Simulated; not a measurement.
# Ti3Si (Fm-3m): reference runs

Aim: a first look at Ti3Si with PBE, on the cell as given and on a disturbed one.

Program: an electronic-structure code. These are calculated values, not measurements. Logs are shortened: lines on timing, memory, paths and dates and some standing lists are left out, and cuts for length are marked.

## Step 1: Starting point

The structure is cubic, space group Fm-3m (No. 225). The conventional cell has a = 6.289 Å, b = 6.289 Å, c = 6.289 Å, α = 90.00°, β = 90.00°, γ = 90.00°. Around Ti (site symmetry m-3m) lie 8 Ti at 2.72 Å. Ti (site symmetry -43m) has 4 Ti at 2.72 Å and 4 Si at 2.72 Å as nearest neighbours. Around Si (site symmetry m-3m) lie 8 Ti at 2.72 Å.

The cell comes from a database or a generator and needn't be the stable form of this composition.

## Step 2: Single point, PBE

File input.yaml:

```yaml
crystal:
  lattice:
    - [0.0, 3.144356, 3.144356]
    - [3.144356, 0.0, 3.144356]
    - [3.144356, 3.144356, 0.0]
  atoms:
    - { symbol: Ti, position: [0.0, 0.0, 0.0] }
    - { symbol: Ti, position: [0.25, 0.25, 0.25] }
    - { symbol: Ti, position: [0.75, 0.75, 0.75] }
    - { symbol: Si, position: [0.5, 0.5, 0.5] }
hamiltonian:
  xc: pbe
  pseudopotentials: { kind: paw }
kpoints:
  mp_grid: { grid: [7, 7, 7] }
scf:
  occupations: { method: fermi_dirac, width: 0.05 }
output:
  forces: true
  stress: true
  eigenvalues: true
```

Potentials or basis: built-in PAW.

The run is started by

```console
dft run input.yaml --threads 2 --pin off --max-ram 5120MiB --backend cpu --events-out ev --progress --plain --runs-dir out
```

Standard output:

```text
Warning: RAYON_NUM_THREADS=2 ignored (pool sized by the plan → 2); use --threads N
Engine: dft, aarch64-unknown-linux-gnu
Pseudopotentials: kind: paw
Pseudopotential: Ti, paw, valence charge 12, recommended cutoff 420 eV (normal), Ti.paw
Pseudopotential: Si, paw, valence charge 4, recommended cutoff 420 eV (normal), Si.paw
Functional definition: PBE
  parameter kappa = 0.804
  parameter beta = 0.06672455060314922
  exchange = pbe_x(kappa = kappa, mu = beta*pi^2/3)
  correlation = pbe_c(beta = beta)
Crystal: 4 atoms, lattice volume = 62.176 Å³
Basis set: ecut = 420 eV, 1243 PW (Γ), exchange–correlation on 60×60×60 points (8 copies of the dense FFT grid, shifted against one another)
Bands: 24, of which v1, the nominal top of the filled ones, is band 20 counted from 1 (19 counted from 0)
Symmetry: 48 space group operations
Space group: Fm-3m (ITA 225), of the structure as read, at distance tolerance 4.0e-5 Å
k-points: 20 of 343
Non-local potential: Ti, projectors of the file, l = 0: 3, l = 1: 2, l = 2: 3, l = 3: 1
Non-local potential: Si, projectors of the file, l = 0: 2, l = 1: 2, l = 2: 2
PAW form: soft (Blöchl's): semilocal exchange-correlation on the pseudo side does not see the compensation charge
PAW one-centre angular grid: Ti, 590 points (default); XC on 64 Gauss nodes
PAW one-centre angular grid: Si, 110 points (default); XC on 64 Gauss nodes
Initial density: superposition of atomic densities (neutral atoms: chi_scale 0, normalization atom), corrected by the library's trained network
Initial wavefunctions: pseudopotential atomic-orbital guess
Functional: x = pbe(κ = 0.804, μ = 0.2195149727645171), c = pbe(β = 0.06672455060314922)
SCF iter   1: F=—  HF=-8136.055025 eV  |F-HF|=—  |Δ(HF+E_count)|=         —  Δρ=8.94e-3  dr2=8.38e-2  ethr=1.77e-3  ⟨swp⟩=4.4  Hψ=2075  notcnv=0
preconditioner: auto → Kerker (q_TF=auto, 2.535 Å⁻¹)  [metal: Δε(μ)=0.013 eV  Ē_g=3.540 eV  σ=0.050 eV  W_gap=0.07  n_scr=14 (ndim 8)  ℏωp=18.8 eV  f_vac=0.000  D(μ)=8.65/eV (n_scr^D=136)]
SCF iter   2: F=—  HF=-8136.049133 eV  |F-HF|=—  |Δ(HF+E_count)|=   5.89e-3  Δρ=2.56e-3  dr2=5.05e-3  ethr=2.09e-4  ⟨swp⟩=1.4  Hψ=652  notcnv=0
SCF iter   3: F=—  HF=-8136.048964 eV  |F-HF|=—  |Δ(HF+E_count)|=   1.69e-4  Δρ=8.40e-4  dr2=1.91e-4  ethr=1.26e-5  ⟨swp⟩=2.0  Hψ=570  notcnv=0
SCF iter   4: F=—  HF=-8136.049025 eV  |F-HF|=—  |Δ(HF+E_count)|=   6.07e-5  Δρ=1.65e-4  dr2=1.31e-5  ethr=4.78e-7  ⟨swp⟩=2.0  Hψ=580  notcnv=0
SCF iter   5: F=—  HF=-8136.049022 eV  |F-HF|=—  |Δ(HF+E_count)|=   3.05e-6  Δρ=3.81e-5  dr2=9.17e-7  ethr=3.27e-8  ⟨swp⟩=2.0  Hψ=593  notcnv=0
SCF iter   6: F=-8136.049021 eV  HF=-8136.049022 eV  |F-HF|=5.90e-8  |Δ(HF+E_count)|=   6.47e-8  Δρ=1.22e-5  dr2=7.59e-8  ethr=2.50e-10  ⟨swp⟩=5.5  Hψ=1871  notcnv=0
SCF 1 converged in 6 iterations: F = -8136.049021 eV  dr2 = 7.59e-8
SCF converged after 6 iterations
Free energy (F): -8136.049021 eV
Harris-Foulkes:  -8136.049022 eV  (|F-HF|=5.90e-8)
Internal energy: -8135.979323 eV  (E = F + TS)
E sigma→0 (E₀):  -8136.014172 eV
Entropy (-TS):   -0.069699 eV (-17.425 meV/atom)
Fermi energy:    13.639020 eV
--- Per-component energies (eV) ---
  E_band       = -421.566425
  E_kinetic    = 864.901999
  E_local      = -2614.233773  (includes V_loc(G=0)·N_el)
  E_nonlocal   = 51.342034
  E_hartree    = 1105.387261
  E_xc         = -349.998756
  E_vxc        = -415.958331  (∫ρ·V_xc dr)
  E_paw        = -3657.572990  (= ΣΔE_a)
  E_vpaw       = -518.384189  (= ΣTr[D̂ρ^β])
  E_aug_tail   = 0.000371  (compensation charges beyond the density's cutoff)
  E_ewald      = -3535.805469
  E_smearing   = -0.069699  (= −TS)
  E_closure    = -0.000000  (closes the sum)
  Σ components = -8136.049021   (vs F -8136.049021, Δ=0.00e0)
--- Forces (eV/Å), atoms counted from 1 ---
  atom   1  Ti    -0.00000000    -0.00000000     0.00000000
  atom   2  Ti    -0.00000000    -0.00000000     0.00000000
  atom   3  Ti     0.00000000     0.00000000    -0.00000000
  atom   4  Si    -0.00000000     0.00000000     0.00000000
  max |Σ_I F_I| component: 3.70e-17 eV/Å
--- Stress (GPa, compression-positive) ---
       -0.391025       0.000000      -0.000000
       -0.000000      -0.391025      -0.000000
        0.000000      -0.000000      -0.391025
  P = ⅓ Tr σ = -0.3910 GPa (-3.910 kbar)
--- Band table (eV; the first three rows and the last of 20) ---
  k-point 0: bands = ["-42.8593", "-42.7760", "-42.3714", "-19.1775", "-19.1775", "-19.1775", "-19.1574", "-19.1574", "-19.1574", "-18.6180", "-18.6180", "-18.6180", "4.2337", "10.9120", "10.9120", "10.9120", "11.6488", "11.6488", "13.6138", "13.6138", "13.6138", "15.7591", "15.9289", "15.9289"]
  k-point 1: bands = ["-42.8526", "-42.7785", "-42.3758", "-19.2309", "-19.2054", "-19.2054", "-19.1356", "-19.1356", "-19.0951", "-18.6300", "-18.6121", "-18.6121", "4.4408", "10.5223", "10.8086", "10.8086", "11.9749", "11.9749", "13.4132", "13.5548", "13.5548", "15.5086", "15.6400", "15.6400"]
  k-point 2: bands = ["-42.8356", "-42.7856", "-42.3861", "-19.2503", "-19.2372", "-19.2372", "-19.1175", "-19.1175", "-19.0689", "-18.6436", "-18.5988", "-18.5988", "4.9831", "9.6947", "10.7361", "10.7361", "12.6043", "12.6043", "13.0228", "13.4560", "13.4560", "15.0714", "15.0836", "15.0836"]
  k-point 19: bands = ["-42.8021", "-42.8007", "-42.4049", "-19.3757", "-19.2722", "-19.1957", "-19.1885", "-19.0234", "-19.0082", "-18.6381", "-18.6095", "-18.5672", "5.8988", "9.6996", "9.8584", "11.0013", "11.9615", "13.1123", "13.1194", "13.6836", "14.1193", "14.1981", "14.3651", "15.0681"]
```

It took 1.6 s on 2 threads of Arm Neoverse V1, shared host; peak memory 0.33 GiB.

What came out:

```yaml
Free_energy: -8136.0490 eV
Pressure: -0.4 GPa
Band_gap_on_the_k_mesh: none (metal or under the smearing width)
```

Levels at points of the mesh, in eV from the Fermi level:
```
           k point  band 18  band 19  band 20  band 21  band 22  band 23
(0.00, 0.00, 0.00)    -1.99    -0.03    -0.03    -0.03     2.12     2.29
```

## Step 3: Single point, PBE (atoms moved at random, drawn with an rms of 0.05 Å)

File input.yaml:

```yaml
crystal:
  lattice:
    - [0.0, 3.144356, 3.144356]
    - [3.144356, 0.0, 3.144356]
    - [3.144356, 3.144356, 0.0]
  atoms:
    - { symbol: Ti, position: [0.015713, 0.002417, -0.016148] }
    - { symbol: Ti, position: [0.248503, 0.249245, 0.243487] }
    - { symbol: Ti, position: [0.751764, 0.755786, 0.751071] }
    - { symbol: Si, position: [0.506035, 0.490864, 0.515406] }
hamiltonian:
  xc: pbe
  pseudopotentials: { kind: paw }
kpoints:
  mp_grid: { grid: [7, 7, 7] }
scf:
  occupations: { method: fermi_dirac, width: 0.05 }
output:
  forces: true
  stress: true
  eigenvalues: true
  write_density: true
  write_potential: true
  elf: true
  volumetric_format: npy
```

Potentials or basis: built-in PAW.

The run is started by

```console
dft run input.yaml --threads 2 --pin off --max-ram 5120MiB --backend cpu --events-out ev --progress --plain --runs-dir out
```

Wall time 18 s (2 threads of Arm Neoverse V1, shared host); peak memory 0.47 GiB.

Results (log left out):

| Quantity | Value |
| --- | --- |
| Free energy | -8136.0135 eV |
| Pressure | -0.1 GPa |
| Largest force | 0.530 eV/Å |
| Band gap on the k mesh | none (metal or under the smearing width) |

Forces on the atoms (eV/Å):
```
Ti   0.166 -0.074 -0.208
Ti   0.109  0.391  0.096
Ti  -0.176  0.186 -0.023
Si  -0.100 -0.503  0.134
```

Stress tensor (GPa, compression positive):
```
-0.09 -0.13 -0.31
-0.13 -0.11 -0.32
-0.31 -0.32 -0.07
```

Levels at points of the mesh, in eV from the Fermi level:
```
           k point  band 18  band 19  band 20  band 21  band 22  band 23
(0.00, 0.00, 0.00)    -1.96    -0.04    -0.04     0.01     2.00     2.30
```
